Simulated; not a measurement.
**CeSb: single point with PBE**

CeSb:

```
Ce Sb
1.0
     4.07187    0.00000    0.00000
     0.00000    4.07187    0.00000
     0.00000    0.00000    3.37925
Ce Sb
1 1
Direct
  0.00000 0.00000 0.00000
  0.50000 0.50000 0.50000
```

The cell comes from a database or a generator and needn't be the stable form of this composition.

```json
{
  "Program": "unnamed code",
  "Task": "single point",
  "Functional": "PBE",
  "Potentials or basis": "built-in PAW",
  "Cutoff": "420 eV (not typed: the program's choice for these potentials)",
  "k mesh": "6 × 6 × 7",
  "Occupations": "fermi-dirac, width 0.05 eV",
  "Spin": "collinear spin, ferromagnetic start",
  "Starting moments": "[1.0, 0.0] μB",
  "Fixed moment": "1 μB"
}
```

```yaml
Pressure: 0.4 GPa
Net_moment: 1.00 μB per cell
Absolute_moment: 1.11 μB per cell
Site_moments: Ce +0.91; Sb -0.05 μB
```

Stress tensor (GPa, compression positive):
```
-0.08  0.00  0.00
 0.00 -0.08  0.00
 0.00  0.00  1.31
```

Wall time 7.3 s on 2 threads of Arm Neoverse V2, on a shared host, peak memory 0.39 GiB.

Caveat: the magnetic or orbital state may not be the lowest; the total moment is fixed, so each spin has its own Fermi level; the thresholds are loose for stress. The state reached can hang on the start; a lower one may exist.
